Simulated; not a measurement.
HfCo: enthalpy under pressure, worked through

Theory: DFT PBEsol, scalar-relativistic, plane waves, PAW. (420 eV cutoff, 14×14×14 k-mesh, Gaussian smearing of 0.10 eV, no spin polarisation)

Starting point, cell and atoms relaxed:

```
CELL_PARAMETERS angstrom
3.11002 0.00000 0.00000
0.00000 3.11002 0.00000
0.00000 0.00000 3.11002
ATOMIC_POSITIONS crystal
Hf 0.50000 0.50000 0.50000
Co 0.00000 0.00000 0.00000
```

Cell and atoms were relaxed at each target pressure within the start's symmetry (Pm-3m), at zero temperature; other phases can be more stable under pressure. H = E + PV with P the target; E is the free energy at the smearing used, whose derivative the pressure is, per atom and counted from zero pressure. Spin polarisation was left out, and a magnetic state may lie lower.

Spin–orbit coupling is left out, which can shift energies with elements as heavy as these.

```
P (GPa) V (Å³/atom) E − E0 (meV) H − H0 (meV)
      0       15.040           0.0           0.0
      1       14.957           0.2          93.6
      4       14.720           4.0         371.4
     12       14.171          31.0        1092.4
     25       13.446         113.5        2211.6
     50       12.413         350.7        4224.3
     90       11.296         828.7        7174.2
```

Thermodynamics gives dH/dP = V along a relaxed path. Integrate V over P by the trapezoid rule and compare with the computed enthalpies.

With 1 eV/Å³ = 160.22 GPa, each step adds the mean volume times ΔP / 160.22:
```tsv
P (GPa)	∫V dP (meV)	H − H0 (meV)	difference (meV)
1	93.6	93.6	0.0
4	371.5	371.4	0.0
12	1092.7	1092.4	0.4
25	2213.2	2211.6	1.5
50	4230.7	4224.3	6.3
90	7190.2	7174.2	16.0
```

V(P) curves upward, so the trapezoid rule runs high; integrating a smooth curve through the same points (P as a polynomial of degree 4 in ln V) puts that excess at about 16.4 meV at 90 GPa, against the 16.0 meV found.

At 90 GPa, how much of the enthalpy change is stored energy and how much is the PV term?

E rises by 829 meV/atom and PV is 90 × 11.296 / 160.22 = 6346 meV/atom, so PV makes 88 % of ΔH. So between rival structures at high pressure a small difference in volume can outweigh the difference in energy: 1 % of this volume is worth 63.5 meV/atom at this pressure.

What bulk modulus do the lowest pressures give?

From the pressures that the runs reached, -1.01 GPa (15.126 Å³) and 1.00 GPa (14.957 Å³), B = −ΔP/Δln V = 2.01 / 0.0112 = 179 GPa, a mean over that range.

Cost: 8 of the runs behind this (inputs of 2 atoms) took 6.6 to 15 s of wall time each (median 12 s), on 1 to 2 threads of Intel Xeon 6975P-C (Granite Rapids) or Intel Xeon Platinum 8488C (Sapphire Rapids). Among them: PBEsol cell relaxation, 15 s on 2 threads. Launch command of the longest: `dft run input.yaml --threads 2 --pin off --max-ram 5120MiB --backend cpu --events-out ev --progress --plain --runs-dir out`. The hosts were shared, and the program was a development build.
